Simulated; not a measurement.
## Ti$_{2}$Te$_{2}$P (R-3m): electronic heat capacity and spin susceptibility from the density of states

Computed with an electronic-structure code, DFT PBE+D3(BJ), scalar-relativistic, plane waves, PAW.

Cutoff 420 eV; k points 12×12×12 on the computed 5-atom cell (Γ-centred); Gaussian smearing, width 0.10 eV; no spin polarisation.

Relaxed cell: R-3m, a = 3.595 Å, b = 3.595 Å, c = 27.763 Å, α = 90.00°, β = 90.00°, γ = 120.00°, 5 atoms in the primitive cell. Whether it is the stable form of this composition wasn't checked.

The density of states at the Fermi level is 2.397 states/eV in the cell of 5 atoms (1 formula unit; both spins, tetrahedra on a 18×18×18 mesh).

Q: What Sommerfeld coefficient and Pauli susceptibility does this give?

A: Per formula unit N(E_F) = 2.397 states/eV. γ = (π²/3) k_B² N(E_F) N_A = 2.357 mJ/(mol K²) per state/eV, so γ = 5.6 mJ/(mol K²), a mole of formula units. χ_P = μ_B² N(E_F) N_A = 3.23×10⁻⁵ emu/mol per state/eV gives 7.7×10⁻⁵ emu/mol. This is the bare band result: a measured γ of the same phase is as a rule larger by a factor 1 + λ from phonons and spin fluctuations, the spin part of χ is larger by the Stoner factor, and a measured χ also holds orbital and core terms. N(E_F) at one energy is sensitive to the mesh where the density of states has sharp peaks.

Spin-orbit coupling is left out, which matters for the bands of heavy elements.

Cost: 1 run of about 2.9 core-minutes, on Arm Neoverse V2 (shared hosts).